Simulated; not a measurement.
**AlP with Se replacing P: gradients before and after relaxing the atoms**

Start: a supercell of AlP (zinc blende type, F-43m) built from an entry of the Crystallography Open Database (COD) (the entry's cell lengths or inner coordinates differ somewhat from later room-temperature determinations), with all atoms left at the host's positions.

Space group F-43m (No. 216); a = 16.3530 Å.

| site | Wyckoff | site symmetry | x | y | z |
| --- | --- | --- | --- | --- | --- |
| Al1 | 16e | .3m | 0.4167 | 0.0833 | 0.4167 |
| Al3 | 24g | 2.mm | 0.7500 | 0.0833 | 0.7500 |
| Al5 | 48h | ..m | 0.7500 | 0.9167 | 0.5833 |
| Al14 | 4d | -43m | 0.7500 | 0.7500 | 0.7500 |
| Al18 | 16e | .3m | 0.0833 | 0.5833 | 0.9167 |
| Se | 4a | -43m | 0.5000 | 0.0000 | 0.5000 |
| P29 | 48h | ..m | 0.6667 | 0.0000 | 0.6667 |
| P32 | 16e | .3m | 0.8333 | 0.8333 | 0.6667 |
| P36 | 16e | .3m | 0.1667 | 0.6667 | 0.8333 |
| P42 | 24f | 2.mm | 0.0000 | 0.6667 | 0.0000 |

One atom of each set is listed; the run and its k-mesh use a cell of 54 atoms with edges of 11.56, 11.56, 11.56 Å.

The numbers come from a DFT calculation (PBE, plane waves and PAW, scalar-relativistic, 420 eV cutoff, Γ-centred 2×2×2 k-points, Fermi–Dirac smearing 0.01 eV, cell charge +1).

The largest force at the start is 1.9 eV/Å. Relaxing the ions at fixed cell moves them by 0.144 Å at most (atom 2, Al) and 0.041 Å rms.

```json
{"site": "Al1", "moved (Å)": "0.144", "first shell before": "1 Se at 2.36 Å, 3 P at 2.36 Å", "first shell after": "3 P at 2.34 Å, 1 Se at 2.50 Å", "V_zz before (10²¹ V/m²)": "2.37", "η before": "0.00"}
{"site": "Al3", "moved (Å)": "0.011", "first shell before": "4 P at 2.36 Å", "first shell after": "4 P at 2.36–2.37 Å", "V_zz before (10²¹ V/m²)": "-0.26", "η before": "0.44"}
{"site": "Al5", "moved (Å)": "0.017", "first shell before": "4 P at 2.36 Å", "first shell after": "4 P at 2.35–2.36 Å", "V_zz before (10²¹ V/m²)": "-0.14", "η before": "0.97"}
{"site": "Al18", "moved (Å)": "0.003", "first shell before": "4 P at 2.36 Å", "first shell after": "4 P at 2.36 Å", "V_zz before (10²¹ V/m²)": "0.023", "η before": "0.00"}
{"site": "Se", "moved (Å)": "0.000", "first shell before": "4 Al at 2.36 Å", "first shell after": "4 Al at 2.50 Å", "V_zz before (10²¹ V/m²)": "0.00", "η before": "–"}
{"site": "P29", "moved (Å)": "0.021", "first shell before": "4 Al at 2.36 Å", "first shell after": "4 Al at 2.34–2.37 Å", "V_zz before (10²¹ V/m²)": "1.26", "η before": "0.13"}
{"site": "P32", "moved (Å)": "0.003", "first shell before": "4 Al at 2.36 Å", "first shell after": "4 Al at 2.35–2.36 Å", "V_zz before (10²¹ V/m²)": "-0.26", "η before": "0.00"}
{"site": "P36", "moved (Å)": "0.004", "first shell before": "4 Al at 2.36 Å", "first shell after": "4 Al at 2.36 Å", "V_zz before (10²¹ V/m²)": "-0.29", "η before": "0.00"}
{"site": "P42", "moved (Å)": "0.005", "first shell before": "4 Al at 2.36 Å", "first shell after": "4 Al at 2.35–2.36 Å", "V_zz before (10²¹ V/m²)": "-0.12", "η before": "0.13"}
```

Question: How do the gradients change?

Answer: 

```csv
site,V_zz after,η after,change of V_zz
Al1,3.59,0.00,+1.22
Al3,0.26,0.69,–
Al5,-0.26,0.81,-0.12
Al18,0.054,0.00,+0.03
Se,0.00,–,0.00
P29,0.56,0.59,-0.70
P32,-0.092,0.00,+0.17
P36,-0.12,0.00,+0.17
P42,0.071,0.89,–
```

The largest change of V_zz along a kept axis is on Al1, from 2.37 to 3.59. In per cent, |V_zz| changes by +51 on Al, -56 on P (all sites that start above 0.5). Where |V_zz| stays above 0.1 and the axes keep their order, η moves most on P29, from 0.13 to 0.59. On Al3, P42 the largest principal value lies along another axis in the second run, so the two V_zz can't be compared directly. Other sites without a gradient aren't listed.

The defect repeats with the cell of 54 atoms, so it feels its images: sites between two images don't show the values beside a lone defect, and zeros or small values of η there can come from the images' arrangement. A uniform background compensates the cell's charge.
Before: The neighbours have not yet relaxed around the defect (largest force 1.9 eV/Å), so a real crystal will differ.
After: The relaxation keeps the site symmetry -43m of the start, so the impurity can't leave its site; a start off the site could end lower.

Run times: of two timed runs behind this (inputs of 54 atoms), the shorter took 45 s of wall time and the longer 90 s, on one thread of Intel Xeon Platinum 8488C (Sapphire Rapids). Launch command: `dft run input.yaml --threads 1 --pin off --max-ram 3072MiB --backend cpu --events-out ev --progress --plain --runs-dir out`. The machines were shared with other jobs. The program was a development build.
